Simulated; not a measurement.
Input and command of a calculation (plane waves; scalar-relativistic PAW potentials unless the input names others):

```yaml
crystal:
  lattice:
    - [0.0, 3.28018605, 3.28018605]
    - [3.28018605, 0.0, 3.28018605]
    - [3.28018605, 3.28018605, 0.0]
  atoms:
    - { symbol: K, position: [0.0, 0.0, 0.0] }
    - { symbol: Br, position: [0.5, 0.5, 0.5] }
basis:
  ecutwfc: 420
kpoints:
  mp_grid: { grid: [6, 6, 6] }
hamiltonian:
  xc: pbe
scf:
  occupations: { method: gaussian, width: 0.02 }
  convergence: { dr2_threshold: 1.0e-14 }
  max_iter: 75
output:
  forces: true
  eigenvalues: true
  stress: true
```

```bash
dft run input.yaml --threads 1 --pin off --max-ram 1331MiB --backend cpu --events-out ev --progress --plain --runs-dir out
```

Abridged log:
```
Basis set: ecut = 420 eV, 1411 PW (Γ), exchange–correlation on 64×64×64 points (8 copies of the dense FFT grid, shifted against one another)
Bands: 12, of which v1, the nominal top of the filled ones, is band 8 counted from 1 (7 counted from 0)
Symmetry: 48 space group operations
k-points: 16 of 216
SCF iter   1: F=—  HF=-4324.489769 eV  |F-HF|=—  |Δ(HF+E_count)|=         —  Δρ=1.64e-4  dr2=1.09e-5  ethr=1.77e-3  ⟨swp⟩=6.8  Hψ=1350  notcnv=0
SCF iter   2: F=—  HF=-4324.489526 eV  |F-HF|=—  |Δ(HF+E_count)|=   2.43e-4  Δρ=2.31e-4  dr2=6.71e-5  ethr=6.81e-8  ⟨swp⟩=3.4  Hψ=621  notcnv=0
SCF iter   3: F=—  HF=-4324.489514 eV  |F-HF|=—  |Δ(HF+E_count)|=   1.22e-5  Δρ=1.09e-4  dr2=1.33e-5  ethr=6.81e-8  ⟨swp⟩=2.0  Hψ=304  notcnv=0
SCF iter   4: F=—  HF=-4324.489518 eV  |F-HF|=—  |Δ(HF+E_count)|=   4.02e-6  Δρ=2.99e-5  dr2=9.81e-7  ethr=6.81e-8  ⟨swp⟩=2.0  Hψ=304  notcnv=0
SCF iter   5: F=—  HF=-4324.489515 eV  |F-HF|=—  |Δ(HF+E_count)|=   2.66e-6  Δρ=1.46e-5  dr2=2.52e-7  ethr=6.13e-9  ⟨swp⟩=2.2  Hψ=257  notcnv=0
SCF iter   6: F=—  HF=-4324.489515 eV  |F-HF|=—  |Δ(HF+E_count)|=   7.01e-8  Δρ=6.38e-6  dr2=4.95e-8  ethr=1.57e-9  ⟨swp⟩=2.2  Hψ=250  notcnv=0
SCF iter   7: F=—  HF=-4324.489515 eV  |F-HF|=—  |Δ(HF+E_count)|=   1.66e-8  Δρ=2.29e-6  dr2=6.23e-9  ethr=3.10e-10  ⟨swp⟩=2.0  Hψ=237  notcnv=0
SCF iter   8: F=—  HF=-4324.489515 eV  |F-HF|=—  |Δ(HF+E_count)|=   2.19e-9  Δρ=6.16e-7  dr2=4.44e-10  ethr=3.89e-11  ⟨swp⟩=2.0  Hψ=248  notcnv=0
SCF iter   9: F=—  HF=-4324.489515 eV  |F-HF|=—  |Δ(HF+E_count)|=  1.53e-10  Δρ=1.83e-7  dr2=3.91e-11  ethr=2.78e-12  ⟨swp⟩=2.0  Hψ=241  notcnv=0
SCF iter  10: F=-4324.489515 eV  HF=-4324.489515 eV  |F-HF|=9.09e-13  |Δ(HF+E_count)|=  1.55e-11  Δρ=1.03e-9  dr2=8.12e-16  ethr=1.00e-12  ⟨swp⟩=4.0  Hψ=901  notcnv=0
SCF 1 converged in 10 iterations: F = -4324.489515 eV  dr2 = 8.12e-16
SCF converged after 10 iterations
Free energy (F): -4324.489515 eV
Harris-Foulkes:  -4324.489515 eV  (|F-HF|=9.09e-13)
Internal energy: -4324.489515 eV  (E = F + TS)
E sigma→0 (E₀):  -4324.489515 eV
Fermi energy:    3.435455 eV
--- Forces (eV/Å), atoms counted from 1 ---
  atom   1  K      0.00000000     0.00000000     0.00000000
  atom   2  Br     0.00000000     0.00000000     0.00000000
--- Stress (GPa, compression-positive) ---
        1.034521       0.000000       0.000000
        0.000000       1.034521       0.000000
        0.000000       0.000000       1.034521
  P = ⅓ Tr σ = 1.0345 GPa (10.345 kbar)
```

One setting here is needlessly strict: a threshold far tighter than needed (scf.convergence.dr2_threshold: not typed → 1e-14). It leaves the result as it was and can only cost iterations: the run converged in 10 SCF iterations (reference: 6) with an energy at zero smearing within 0.01 meV/atom of the reference's, pressure 1.03 GPa, largest force 0.000 eV/Å, gap on the mesh 4.48 eV. A reference run from the same start on usual settings converged with pressure 1.03 GPa, largest force 0.000 eV/Å, gap on the mesh 4.48 eV.

Cost: of two timed runs behind this (inputs of 2 atoms), the shorter needed 2.3 s of wall time and the longer 2.9 s, on one thread (processor not recorded). For example: PBE single point, 2.3 s. The program was a development build.
